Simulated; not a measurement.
**Run on CrSe2 (C2/m) — U = 3 eV on Cr d**

Computed with DFT, LDA+U, all-electron LAPW, scalar-relativistic.

Command: `dft run input.yaml --threads 2 --pin off --max-ram 6144MiB --backend cpu --events-out ev --progress --plain --runs-dir out`

```yaml
crystal:
  lattice:
    - [2.9961682516, -1.72888699, 0.0]
    - [2.9961682516, 1.72888699, 0.0]
    - [-0.9536958509, 0.0, 11.7376397644]
  atoms:
    - { symbol: Cr, position: [0.0, 0.0, 0.0], spin: 3.0 }
    - { symbol: Se, position: [0.68672526, 0.68672526, 0.12704565] }
    - { symbol: Se, position: [0.31327474, 0.31327474, 0.87295435] }
magnetization:
  spin_polarized: true
kpoints:
  mp_grid: { grid: [11, 11, 3] }
scf:
  occupations: { method: fermi_dirac, width: 0.1 }
hamiltonian:
  xc: lda
  pseudopotentials: { kind: all_electron, lapw: { basis_error: 0.001 } }
  hubbard: { sites: [{ species: Cr, l: d, u_eff: 3 }] }
output:
  forces: true
  stress: true
  eigenvalues: true
  hubbard: { sites: [{ species: Cr, l: d }] }
  populations: true
```

Output:

```
Cr: projections on atomic orbitals take those of the free atom 1s2 2s2 2p6 3s2 3p6 3d5 4s1, of charge +0.00 (hamiltonian.pseudopotentials.projection_atoms)
Se: projections on atomic orbitals take those of the free atom 1s2 2s2 2p6 3s2 3p6 3d10 4s2 4p4, of charge +0.00 (hamiltonian.pseudopotentials.projection_atoms)
LAPW: plane waves up to 8.758 Å⁻¹, error target 1.0e-3 eV per atom; small_component_spin mean_spin; Cr in spheres of 1.257 Å, 14 of its electrons in bands, Dirac shells []; Se in spheres of 1.235 Å, 24 of its electrons in bands, Dirac shells [] (how accurate: hamiltonian.pseudopotentials.lapw.basis_error, Limitations)
Engine: dft
Pseudopotentials: kind: all_electron
Pseudopotential: Cr, LAPW, valence charge 14, lapw/all_electron/scalar/gaussian/Cr, Koelling and Harmon's equation, gaussian nucleus
Pseudopotential: Se, LAPW, valence charge 24, lapw/all_electron/scalar/gaussian/Se, Koelling and Harmon's equation, gaussian nucleus
Functional definition: SPW92
  exchange = slater_x
  correlation = pw_c
Crystal: 3 atoms, lattice volume = 121.603 Å³
Basis set: ecut = 292.23457089210154 eV, 1385 PW (Γ), exchange–correlation at level 2
Bands: 39, of which v1, the nominal top of the filled ones, is band 31 counted from 1 (30 counted from 0)
Symmetry: 4 space group operations
Space group: C2/m (ITA 12), of the structure as read, at distance tolerance 5.0e-5 Å
Magnetic group: BNS 12.58 (UNI 65), of the structure as read, at distance tolerance 5.0e-5 Å
k-points: 102 of 363
Non-local potential: Cr, projectors of the file, none
Non-local potential: Se, projectors of the file, none
Initial density: superposition of atomic densities (neutral atoms: chi_scale 0, normalization atom)
Starting moments: Σ|m| = 3 μB on 1 of 3 sites
Initial wavefunctions: plane waves of lowest kinetic energy (no species holds an atomic orbital)
Functional: x = slater, c = lda
[...]
  max |Σ_I F_I| component: 1.39e-17 eV/Å
--- Stress (GPa, compression-positive) ---
       -1.759133      -0.000000       0.026367
       -0.000000      -1.727769       0.000000
        0.026367       0.000000      -0.334881
  P = ⅓ Tr σ = -1.2739 GPa (-12.739 kbar)
--- Band table (eV; the first three rows and the last of 204) ---
  k-point 0 ↑: bands = ["-204.3145", "-204.3144", "-144.3715", "-144.3715", "-144.3714", "-144.3714", "-144.3026", "-144.3024", "-69.5740", "-45.1318", "-45.1318", "-45.1309", "-45.1309", "-45.0815", "-45.0815", "-45.0814", "-45.0813", "-45.0611", "-45.0606", "-41.2690", "-41.2567", "-41.2563", "-11.5869", "-10.4827", "-2.8961", "-0.9553", "-0.9519", "0.1772", "0.1794", "0.7829", "1.1234", "3.1362 …
  k-point 1 ↑: bands = ["-204.3145", "-204.3144", "-144.3715", "-144.3715", "-144.3714", "-144.3714", "-144.3026", "-144.3024", "-69.5740", "-45.1318", "-45.1318", "-45.1309", "-45.1309", "-45.0815", "-45.0815", "-45.0814", "-45.0813", "-45.0611", "-45.0606", "-41.2690", "-41.2567", "-41.2563", "-11.5869", "-10.4827", "-2.8957", "-0.9553", "-0.9519", "0.1772", "0.1794", "0.7824", "1.1207", "3.1362 …
  k-point 2 ↑: bands = ["-204.3145", "-204.3145", "-144.3715", "-144.3714", "-144.3714", "-144.3714", "-144.3026", "-144.3024", "-69.5736", "-45.1317", "-45.1316", "-45.1309", "-45.1307", "-45.0818", "-45.0818", "-45.0812", "-45.0811", "-45.0610", "-45.0605", "-41.2684", "-41.2592", "-41.2572", "-11.4916", "-10.4346", "-2.7822", "-1.1468", "-0.8854", "0.0355", "0.0903", "0.6965", "1.3424", "2.7196 …
  k-point 101 ↓: bands = ["-204.3478", "-204.3464", "-144.4122", "-144.4121", "-144.4120", "-144.4119", "-144.3366", "-144.3365", "-66.6042", "-45.1885", "-45.1878", "-45.1863", "-45.1861", "-45.1333", "-45.1332", "-45.1325", "-45.1318", "-45.1090", "-45.1088", "-38.4034", "-38.3822", "-38.3752", "-10.0531", "-9.9806", "-2.6805", "-1.9372", "0.2254", "0.3973", "0.4745", "0.7803", "4.4178", "5.5275 …
Occupation matrices written to <dir>
--- Löwdin populations: 3 sites ---
  site symbol       q [e]    m [muB]
     0     Cr     23.4255     3.2336
     1     Se     34.2087    -0.3891
     2     Se     34.2087    -0.3891
  spilling = 0.001709 (of n_electrons = 92.000000)
--- Occupation matrices: 1 shell (run DFT+U table (ortho-atomic); ε = 3.15e-3) ---
  Cr0 d_3D: site group C2h (2/m)
  Cr0 d_3D up     Tr n = 4.0382  λ = 0.596 0.596 0.942 0.942 0.961  [2× yz 0.35 (Eg 1.00) Ag(0.50) | 2× xy 0.35 (T2g 1.00) Ag(0.50) | z2 1.00 (T2g 1.00) Ag(1.00)]
  Cr0 d_3D dn     Tr n = 0.8481  λ = 0.080 0.080 0.080 0.304 0.304  [3× z2 0.33 (T2g 1.00) Ag(0.67) | 2× yz 0.34 (Eg 1.00) Ag(0.50)]
  Tr n, λ and their labels are of the run-group-symmetrised matrices; stabiliser: 4 of 8 elements of G0×{1,Θ} (closed), max defect 1.5e-15 at τ = 6.7e-4
```

occupations.tsv:

```
# site	symbol	l	channel	k	occupation	cluster	real_ylm_label	real_ylm_weight	cubic_label	cubic_weight	pseudocubic_irrep	site_irrep	w_site_irrep	cell_site_irrep	w_cell_site_irrep
# projection_atom_Cr: 1s2 2s2 2p6 3s2 3p6 3d5 4s1
# projection_atom_Se: 1s2 2s2 2p6 3s2 3p6 3d10 4s2 4p4
# site_irrep/w_site_irrep = the cluster's dominant irrep under the shell's site group (Mulliken, in the setting of the per-shell frame z, x; double-valued rows on a spinor block under rep=spin_orbital) and its weight, the cluster's purity; - without a site group
# cell_site_irrep/w_cell_site_irrep = the same under the site's group on the run's cell, the crystal's operations that keep its lattice, with its own per-shell comment where it differs; - as there, and where that group is no smaller or either group is refused
# basis = run DFT+U table (ortho-atomic)
# labels = run-group-symmetrised matrices
# epsilon = 0.0031472 provisional = false under_converged = false
# stabiliser = 4/8 closed max_defect = 1.4659e-15 tolerance = 0.00066763
# site 0 Cr l=2_3D: orbit=0, site group C2h (2/m), |G|=4, z=[0.000000, -1.000000, 0.000000], x=[1.000000, 0.000000, 0.000000], rep=spin
0	Cr	2_3D	up	0	0.596237	0	yz	0.3486	yz	0.3486	Eg	Ag	0.5000	-	-
0	Cr	2_3D	up	1	0.596309	0	yz	0.3486	yz	0.3486	Eg	Ag	0.5000	-	-
0	Cr	2_3D	up	2	0.942375	1	xy	0.3486	xy	0.3486	T2g	Ag	0.5000	-	-
0	Cr	2_3D	up	3	0.942475	1	xy	0.3486	xy	0.3486	T2g	Ag	0.5000	-	-
0	Cr	2_3D	up	4	0.960823	2	z2	1.0000	z2	1.0000	T2g	Ag	1.0000	-	-
# Tr n = 4.038218
0	Cr	2_3D	dn	0	0.079675	0	z2	0.3333	z2	0.3333	T2g	Ag	0.6667	-	-
0	Cr	2_3D	dn	1	0.080066	0	z2	0.3333	z2	0.3333	T2g	Ag	0.6667	-	-
0	Cr	2_3D	dn	2	0.080238	0	z2	0.3333	z2	0.3333	T2g	Ag	0.6667	-	-
0	Cr	2_3D	dn	3	0.303678	1	yz	0.3422	yz	0.3422	Eg	Ag	0.5000	-	-
0	Cr	2_3D	dn	4	0.304418	1	yz	0.3422	yz	0.3422	Eg	Ag	0.5000	-	-
# Tr n = 0.848075
```

populations.tsv:

```
# site	symbol	l	j	q_up	q_dn
# orbitals = lowdin
# n_electrons = 92.000000
# spilling = 0.001709
# projection_atom_Cr: 1s2 2s2 2p6 3s2 3p6 3d5 4s1
# projection_atom_Se: 1s2 2s2 2p6 3s2 3p6 3d10 4s2 4p4
0	Cr	0_1S	-	0.999993	0.999993
0	Cr	0_2S	-	0.999633	0.999662
0	Cr	0_3S	-	0.989907	0.990836
0	Cr	0_4S	-	0.303503	0.258222
0	Cr	1_2P	-	2.999983	2.999995
0	Cr	1_3P	-	2.998314	2.999147
0	Cr	2_3D	-	4.038218	0.848075
1	Se	0_1S	-	0.999997	0.999997
1	Se	0_2S	-	0.999886	0.999870
1	Se	0_3S	-	0.997798	0.997482
1	Se	0_4S	-	0.928326	0.923624
1	Se	1_2P	-	2.999996	2.999996
1	Se	1_3P	-	2.999647	2.999547
1	Se	1_4P	-	1.984293	2.378729
1	Se	2_3D	-	4.999827	4.999653
2	Se	0_1S	-	0.999997	0.999997
2	Se	0_2S	-	0.999886	0.999870
2	Se	0_3S	-	0.997798	0.997482
2	Se	0_4S	-	0.928326	0.923624
2	Se	1_2P	-	2.999996	2.999996
2	Se	1_3P	-	2.999647	2.999547
2	Se	1_4P	-	1.984293	2.378729
2	Se	2_3D	-	4.999827	4.999653
```

Site moments (μB): Cr1 2.98, Se2 -0.27, Se3 -0.27. Cell moment 2.48 μB.

The magnetic group in the log treats spin as a scalar label, without spin–orbit coupling.

None of this fixes the real material's magnetic order: only patterns that fit the cell were computed, at zero temperature, with a functional that can overstate moments.

It took 8 min on 2 threads of Arm Neoverse N1 (shared host), peak memory 1.6 GiB.
